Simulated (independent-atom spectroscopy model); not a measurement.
## Microprobe k-ratios of NaCaAlSi₂O₇

Material: NaCaAlSi₂O₇, density 2.818 g/cm³ (from a DFT-relaxed cell). Simulated microprobe data: single-scattering Monte Carlo (8000 tracks, Dirac elastic cross sections, Joy-Luo stopping), k-ratios against notional pure-element standards, absorption on the way out, no fluorescence or Coster-Kronig feeding. H to Be give no line. Absorption of lines under 1 keV comes from tables that are poor there, so their k-ratios are uncertain by tens of per cent; lines near an edge of the matrix are ill-defined too.

Beam 20 keV at normal incidence, take-off angle 40°.

| line | mass share (%) | k-ratio | k / mass fraction | escaping fraction | mean depth (nm) |
| --- | --- | --- | --- | --- | --- |
| Na Kα | 8.9 | 0.0364 | 0.41 | 0.31 | 1200 |
| Ca Kα | 15.5 | 0.139 | 0.90 | 0.89 | 1000 |
| Al Kα | 10.4 | 0.0648 | 0.62 | 0.54 | 1100 |
| Si Kα | 21.8 | 0.145 | 0.67 | 0.58 | 1100 |
| O Kα | 43.4 | 0.117 | 0.27 | 0.13 | 1200 |

Run: 0.90 s of CPU time on 1 thread of Intel(R) Xeon(R) Processor @ 2.60GHz (shared host), peak memory 0.87 GiB. The time includes the standards where they had not yet been cached.
